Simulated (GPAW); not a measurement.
# DyS (Fm-3m) in GPAW: single point with PBE

Aim: the single point of DyS with PBE.

Everything below comes from runs of GPAW 26.7.0. Logs are shortened: lines on timing, memory, paths and dates and some standing lists are left out, and cuts for length are marked. The log counts tension as positive stress, the text compression.

## 1. The structure

The structure is cubic, space group Fm-3m (No. 225). The conventional cell has a = 5.503 Å, b = 5.503 Å, c = 5.503 Å, α = 90.00°, β = 90.00°, γ = 90.00°. Dy (site symmetry m-3m) is surrounded by 6 S at 2.75 Å. S (site symmetry m-3m) is surrounded by 6 Dy at 2.75 Å.

The cell comes from a database or a generator and needn't be the stable form of this composition.

## 2. Single point, PBE, collinear spin, ferromagnetic start

Input file run.py:

```python
from ase import Atoms
from ase.dft.bandgap import bandgap
from ase.io import write
from ase.units import GPa
from gpaw import GPAW, PW

atoms = Atoms(['Dy', 'S'],
              cell=[[0.0, 2.7516616278, 2.7516616278],
                    [2.7516616278, 0.0, 2.7516616278],
                    [2.7516616278, 2.7516616278, 0.0]],
              scaled_positions=[[0.0, 0.0, 0.0],
                                [0.5, 0.5, 0.5]],
              pbc=True)
atoms.set_initial_magnetic_moments([6.5, 0.0])

calc = GPAW(mode=PW(800),
            xc='PBE',
            kpts={'size': (8, 8, 8), 'gamma': True},
            occupations={'name': 'fermi-dirac', 'width': 0.05},
            nbands=27,
            convergence={'density': 1e-05, 'energy': 1e-05},
            maxiter=150,
            txt='gpaw.txt')
atoms.calc = calc
energy = atoms.get_potential_energy()
forces = atoms.get_forces()
stress = atoms.get_stress()
calc.write('gs.gpw')
write('result.traj', atoms)
print(f'Energy: {energy:.6f} eV')
print('Forces (eV/A):')
print(forces.round(4))
print('Stress (GPa):', (stress / GPa).round(3))
print('Moments:', calc.get_magnetic_moments().round(3))
print('Fermi level:', round(calc.get_fermi_level(), 4), 'eV')
print(f'Gap: {bandgap(calc)[0]:.4f} eV, direct: {bandgap(calc, direct=True)[0]:.4f} eV')
```

Potentials or basis: GPAW PAW data sets (gpaw-data 1.2.1), pw.

Launch:

```
$ OMP_NUM_THREADS=1 python run.py
```

gpaw.txt:

```text
__  _  _
 | _ |_)|_||  |
 |__||  | ||/\| - 26.7.0

Input parameters:
  mode=PW(ecut=800.0),
  convergence={'density': 1e-05, 'energy': 1e-05},
  kpts=MonkhorstPack(size=(8, 8, 8), gamma=True),
  maxiter=150,
  nbands=27,
  occupations=Occupations(name='fermi-dirac', width=0.05),
  xc=XC(name='PBE')

Diagonalizing LCAO Hamiltonian
Converting LCAO to pw mode

                S

       Dy

Atoms  # Å, Bohr magnetons
|   | symbol |        x |        y |        z |    initial magnetic moments |
|---|--------|----------|----------|----------|-----------------------------|
| 0 |     Dy | 0.000000 | 0.000000 | 0.000000 | ( 0.0000,  0.0000,  6.5000) |
| 1 |      S | 2.751662 | 2.751662 | 2.751662 | ( 0.0000,  0.0000,  0.0000) |

Unit cell  # Å
| periodic |        x |        y |        z |  lengths |    angles |
|----------|----------|----------|----------|----------|-----------|
|      yes | 0.000000 | 2.751662 | 2.751662 | 3.891437 | 60.000000 |
|      yes | 2.751662 | 0.000000 | 2.751662 | 3.891437 | 60.000000 |
|      yes | 2.751662 | 2.751662 | 0.000000 | 3.891437 | 60.000000 |

Number of symmetries: 48
Symmetry operations  # r_c * U_cc + t_c -> r_c
|    | kind |            matrix            |
|----|------|------------------------------|
|  0 |  σ   |  1, 0, 0,  1, 0,-1,  1,-1, 0 |
|  1 |  C2  |  1, 0, 0,  1,-1, 0,  1, 0,-1 |
|  2 |  E   |  1, 0, 0,  0, 1, 0,  0, 0, 1 |
|  3 |  σ   |  1, 0, 0,  0, 0, 1,  0, 1, 0 |
|  4 |  C4  |  1, 0,-1,  1, 0, 0,  1,-1, 0 |
|  5 |  S6  |  1, 0,-1,  1,-1, 0,  1, 0, 0 |
|  6 |  σ   |  1, 0,-1,  0, 1,-1,  0, 0,-1 |
|  7 |  C3  |  1, 0,-1,  0, 0,-1,  0, 1,-1 |
|  8 |  S6  |  1,-1, 0,  1, 0, 0,  1, 0,-1 |
|  9 |  C4  |  1,-1, 0,  1, 0,-1,  1, 0, 0 |
| 10 |  C3  |  1,-1, 0,  0,-1, 1,  0,-1, 0 |
| 11 |  σ   |  1,-1, 0,  0,-1, 0,  0,-1, 1 |
| 12 |  σ   |  0, 1, 0,  1, 0, 0,  0, 0, 1 |
| 13 |  C4  |  0, 1, 0,  0, 1,-1, -1, 1, 0 |
| 14 |  C3  |  0, 1, 0,  0, 0, 1,  1, 0, 0 |
| 15 |  S6  |  0, 1, 0, -1, 1, 0,  0, 1,-1 |
| 16 |  C2  |  0, 1,-1,  1, 0,-1,  0, 0,-1 |
| 17 |  σ   |  0, 1,-1,  0, 1, 0, -1, 1, 0 |
| 18 |  S4  |  0, 1,-1,  0, 0,-1,  1, 0,-1 |
| 19 |  C4  |  0, 1,-1, -1, 1, 0,  0, 1, 0 |
| 20 |  C3  |  0, 0, 1,  1, 0, 0,  0, 1, 0 |
| 21 |  σ   |  0, 0, 1,  0, 1, 0,  1, 0, 0 |
| 22 |  S6  |  0, 0, 1,  0,-1, 1, -1, 0, 1 |
| 23 |  C4  |  0, 0, 1, -1, 0, 1,  0,-1, 1 |
| 24 |  S4  |  0, 0,-1,  1, 0,-1,  0, 1,-1 |
| 25 |  C3  |  0, 0,-1,  0, 1,-1,  1, 0,-1 |
| 26 |  C2  |  0, 0,-1,  0,-1, 0, -1, 0, 0 |
| 27 |  S6  |  0, 0,-1, -1, 0, 0,  0,-1, 0 |
| 28 |  S4  |  0,-1, 1,  1,-1, 0,  0,-1, 0 |
| 29 |  C4  |  0,-1, 1,  0, 0, 1, -1, 0, 1 |
| 30 |  C2  |  0,-1, 1,  0,-1, 0,  1,-1, 0 |
| 31 |  σ   |  0,-1, 1, -1, 0, 1,  0, 0, 1 |
| 32 |  C3  |  0,-1, 0,  1,-1, 0,  0,-1, 1 |
| 33 |  S6  |  0,-1, 0,  0, 0,-1, -1, 0, 0 |
| 34 |  S4  |  0,-1, 0,  0,-1, 1,  1,-1, 0 |
| 35 |  C2  |  0,-1, 0, -1, 0, 0,  0, 0,-1 |
| 36 |  C2  | -1, 1, 0,  0, 1, 0,  0, 1,-1 |
| 37 |  S6  | -1, 1, 0,  0, 1,-1,  0, 1, 0 |
| 38 |  S4  | -1, 1, 0, -1, 0, 1, -1, 0, 0 |
| 39 |  C3  | -1, 1, 0, -1, 0, 0, -1, 0, 1 |
| 40 |  S6  | -1, 0, 1,  0, 0, 1,  0,-1, 1 |
| 41 |  C2  | -1, 0, 1,  0,-1, 1,  0, 0, 1 |
| 42 |  C3  | -1, 0, 1, -1, 1, 0, -1, 0, 0 |
| 43 |  S4  | -1, 0, 1, -1, 0, 0, -1, 1, 0 |
| 44 |  C2  | -1, 0, 0,  0, 0,-1,  0,-1, 0 |
| 45 |  i   | -1, 0, 0,  0,-1, 0,  0, 0,-1 |
| 46 |  σ   | -1, 0, 0, -1, 1, 0, -1, 0, 1 |
| 47 |  C2  | -1, 0, 0, -1, 0, 1, -1, 1, 0 |

BZ-sampling:
  Number of BZ points: 512
  Number of IBZ points: 29

  Monkhorst-Pack size: [8, 8, 8]
  Monkhorst-Pack shift: [0.0625, 0.0625, 0.0625]

K-points  # in reciprocal-cell coordinates
|     |                                coordinates |     weight |
|-----|--------------------------------------------|------------|
|   0 | (  0.00000000,   0.00000000,   0.00000000) | 0.00195312 |
|   1 | (  0.12500000,   0.12500000,   0.00000000) | 0.01171875 |
|   2 | (  0.12500000,   0.12500000,   0.12500000) | 0.01562500 |
|   3 | (  0.25000000,   0.12500000,   0.12500000) | 0.02343750 |
|   4 | (  0.25000000,   0.25000000,   0.00000000) | 0.01171875 |
|   5 | (  0.25000000,   0.25000000,   0.12500000) | 0.04687500 |
|   6 | (  0.25000000,   0.25000000,   0.25000000) | 0.01562500 |
|   7 | (  0.37500000,   0.25000000,  -0.37500000) | 0.04687500 |
|   8 | (  0.37500000,   0.25000000,   0.12500000) | 0.04687500 |
|   9 | (  0.37500000,   0.25000000,   0.25000000) | 0.04687500 |
| ... |                                            |            |
|  28 | (  0.50000000,   0.50000000,   0.50000000) | 0.00781250 |

Plane wave coefficients: 2164
Cutoff: 800.0 eV

Spin-components: 2 (collinear spins)
Bands:           27
Projectors:      13
Spin-degeneracy: 1
Datatype:        complex128

Parallelization:
  kpt:    1
  domain: 1
  band:   1

Density:
  Valence electrons: 26.0
  Components: 2
  Grid points: [27 27 27]
  Charge: 0.0  # |e|

Potential:
  Grid points: [27 27 27]

species:
  Dy:
    name:    Dysprosium
    Z:       66.0
    valence: 20
    core:    46
    charge:  0.0  # [|e|]
    compensation charges:
      type: gauss
      rc: 0.35  # [Å]
      lmax: 2
    cutoffs:
      filter: 1.16  # [Å]
      core: 1.78  # [Å]
    projectors
    | kind |    occ | energy [eV] | rcut [Å] |
    |------|--------|-------------|----------|
    |   5s |  2.000 |     -48.920 |    1.164 |
    |   6s |  2.000 |      -3.747 |    1.164 |
    |   5p |  6.000 |     -25.351 |    1.164 |
    |   6p |  0.000 |      -1.160 |    1.164 |
    |   5d |  0.000 |      -1.171 |    1.164 |
    |   4f | 10.000 |      -3.103 |    1.164 |
    |    d |        |      26.040 |    1.164 |
    |    f |        |      24.108 |    1.164 |

    Using partial waves for Dy as LCAO basis

  S:
    name:    Sulfur
    Z:       16.0
    valence: 6
    core:    10
    charge:  0.0  # [|e|]
    compensation charges:
      type: gauss
      rc: 0.24  # [Å]
      lmax: 2
    cutoffs:
      filter: 1.77  # [Å]
      core: 1.66  # [Å]
    projectors
    | kind |    occ | energy [eV] | rcut [Å] |
    |------|--------|-------------|----------|
    |   3s |  2.000 |     -17.254 |    0.974 |
    |   3p |  4.000 |      -7.008 |    0.979 |
    |    s |        |       9.957 |    0.974 |
    |    p |        |      20.203 |    0.979 |
    |    d |        |       0.000 |    0.900 |

    Using partial waves for S as LCAO basis

Reference energy: -341672.074252  # eV

eigensolver:
  PPCG
  Converge bands: occupied
  niter=2

density mixing:
  MSR1-Mixer
  Pratt-step length: 0.05
  Maximum mixing coefficient: 0.75
  Old densities: 10
  SVD Regularization: 0.005
  Good broyden scale: 1.0
  Trust region scale: 1.0
  Backstep threshold: 4.0
  History deletion threshold: 6.0
  Fourier metric: weight=20.0, sigma=0.015

occupation numbers:
  Fermi-Dirac:
    width: 0.0500  # eV

poisson solver:
  ecut: 6400.0  # eV

xc functional:
  name: PBE with 2 nearest neighbor stencil

convergence criteria:
- Maximum integral of absolute [dens]ity change: 1e-05 electrons / valence electron
- Maximum [total energy] change in last 3 cyles: 1e-05 eV / valence electron
- Maximum integral of absolute [eigenst]ate change: 4e-08 eV^2 / valence electron
maximum number of iterations: 150

SCF iterations
|iter     | |      energy | eigst |  dens |  magmom |
|---------|-|-------------|-------|-------|---------|
|iter:   1| |  -96.544035 | +0.48 |       |  +6.0849|
|iter:   2| |  -52.121508 | -0.91 | -0.17 |  +5.8099|
|iter:   3| | -432.133704 | +1.07 | -0.21 |  +1.9757|
|iter:   4| |  -93.972899 | +0.58 | +0.01 |  +1.7176|
|iter:   5| |  -84.750707 | +1.21 | -0.13 |  +1.7824|
|iter:   6| |  -14.643291 | -0.07 | -0.29 |  +0.4204|
|iter:   7| |  -15.639557 | -1.23 | -0.66 |  +1.8380|
|iter:   8| |  -13.090597 | -0.61 | -0.67 |  +2.1697|
|iter:   9| |  -13.056935 | -1.35 | -0.75 |  +2.8098|
|iter:  10| |  -13.554917 | -2.22 | -0.92 |  +3.7726|
|iter:  11| |  -13.699832 | -2.19 | -1.12 |  +4.2713|
|iter:  12| |  -13.740041 | -3.03 | -1.53 |  +4.5492|
|iter:  13| |  -13.739819 | -3.98 | -2.11 |  +4.4272|
|iter:  14| |  -13.741242 | -4.54 | -2.40 |  +4.4326|
|iter:  15| |  -13.739645 | -5.46 | -2.56 |  +4.3915|
|iter:  16| |  -13.739640 | -5.93 | -3.15 |  +4.3828|
|iter:  17| |  -13.739585c| -6.44 | -3.30 |  +4.3883|
|iter:  18| |  -13.739595c| -7.64c| -3.96 |  +4.3894|
|iter:  19| |  -13.739595c| -8.22c| -4.23 |  +4.3897|
|iter:  20| |  -13.739595c| -7.87c| -4.68 |  +4.3899|
|iter:  21| |  -13.739594c| -8.90c| -5.35c|  +4.3899|

Converged in 21 steps
Energy contributions relative to reference atoms: (reference = -341672.074252)

Energy contributions:
  Kinetic:         -39.722660
  Coulomb:          35.222403
  Zero:              1.150726
  External:          0.000000
  Xc:              -10.318112
  Entropy:          -0.143901
  Spinorbit:         0.000000
  ----------------------------
  Free energy:     -13.811544
  Extrapolated:    -13.739594

dipole moment: (-28.983644, -28.983644, -28.983644)  # |e|*Ang

Total magnetic moment: (0.000000, 0.000000, 4.389885)

Local magnetic moments
|        x |        y |         z |
|----------|----------|-----------|
| 0.000000 | 0.000000 |  4.485303 |  # Dy   0
| 0.000000 | 0.000000 | -0.002851 |  # S    1

Fermi level: 10.524
Eigenvalues  # (at kpt = [0.000, 0.000, 0.000])
| band index |      eig [eV] | occ [0-1] |      eig [eV] | occ [0-1] |
|------------|---------------|-----------|---------------|-----------|
|          0 |       -36.609 |     1.000 |       -34.647 |     1.000 |
|        ... |               |           |               |           |
|          4 |        -4.219 |     1.000 |        -4.213 |     1.000 |
|          5 |         6.467 |     1.000 |         7.293 |     1.000 |
|          6 |         6.467 |     1.000 |         7.293 |     1.000 |
|          7 |         6.467 |     1.000 |         7.293 |     1.000 |
|          8 |         6.997 |     1.000 |        10.413 |     0.903 |
|          9 |         7.180 |     1.000 |        10.665 |     0.056 |
[... 8 lines left out ...]
|         18 |        12.067 |     0.000 |        12.151 |     0.000 |
|         19 |        12.067 |     0.000 |        12.372 |     0.000 |
|        ... |               |           |               |           |
|         26 |        27.821 |     0.000 |        28.064 |     0.000 |

No gap
No difference between direct/indirect transitions

Forces  # eV/Ang
|        x |       y |       z |
|----------|---------|---------|
|  0.00000 | 0.00000 | 0.00000 |  # Dy   0
| -0.00000 | 0.00000 | 0.00000 |  # S    1

Stress tensor  # eV/Ang^3
|         x |         y |         z |
|-----------|-----------|-----------|
| -0.022270 |  0.000000 |  0.000000 |
|  0.000000 | -0.022270 | -0.000000 |
|  0.000000 | -0.000000 | -0.022270 |

# Writing to gs.gpw (mode='')
```

Run time: 2.3 min. Hardware: 1 thread of Arm Neoverse V2, shared host; peak memory 0.26 GiB.

What came out:

| Property | Result |
| --- | --- |
| Free energy | -13.8115 eV |
| Pressure | 3.6 GPa |
| Band gap on the k mesh | none (metal or under the smearing width) |
| Net moment | 4.39 μB per cell |
| Site moments | Dy +4.49; S -0.00 μB |

Caveat: one-centre terms of the f shell are cut off; the magnetic or orbital state may not be the lowest; spin-orbit coupling is left out, which moves the levels of the heavy elements; without U or exact exchange the f levels are misplaced, which can close gaps and shift moments and volumes. The state reached can hang on the start; a lower one may exist.
